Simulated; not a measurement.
Y2Ti2O7, one structure, two calculations

Cell: a computed structure from the Materials Project (it need not be an observed phase), taken as it stands.

Space group Fd-3m:1 (No. 227); a = 10.1018 Å.

```
site  Wyckoff  site symmetry       x       y       z
   Y      16d           .-3m  0.3750  0.3750  0.6250
  Ti      16c           .-3m  0.3750  0.3750  0.1250
  O9       8b           -43m  0.2500  0.2500  0.7500
 O11      48f           2.mm  0.7500  0.5451  0.2500
```

One atom of each set is listed; the run and its k-mesh use a cell of 22 atoms with edges of 7.14, 7.14, 7.14 Å.

First run. The numbers come from a DFT calculation (PBE, plane waves and PAW, scalar-relativistic, 420 eV cutoff, Γ-centred 4×4×4 k-points, Fermi–Dirac smearing 0.02 eV).

| site | V_zz (10²¹ V/m²) | η |
| --- | --- | --- |
| Y | -13.00 | 0.00 |
| Ti | 4.50 | 0.00 |
| O11 | 1.05 | 0.75 |

Second run. The same atoms and settings, except that the functional is r2SCAN and the cutoff is 500 eV.

Task: Given the first result, estimate the second.

Result: 

```
site    V_zz     η  change of V_zz
   Y  -13.26  0.00           -0.26
  Ti    4.40  0.00           -0.10
 O11    1.11  0.97           +0.06
```

The largest change of V_zz is on Y, from -13.00 to -13.26. In per cent, |V_zz| changes by +2 on Y, -2 on Ti, +6 on O (all sites that start above 0.5). Where |V_zz| stays above 0.1, η moves most on O11, from 0.75 to 0.97. Sites without a gradient aren't listed.

Without spin–orbit coupling (the program notes it for Y) the gradients can shift by some per cent, and by up to a factor of two, as the program warns.

Of two timed runs behind this (inputs of 22 atoms), the shorter took 11 s of wall time and the longer 20 s, on one thread of AMD EPYC 9R45 (Zen 5). Launch command: `dft run input.yaml --threads 1 --pin off --max-ram 2560MiB --backend cpu --events-out ev --progress --plain --runs-dir out`. The hosts were shared, so the times are rough. The program was a development build.
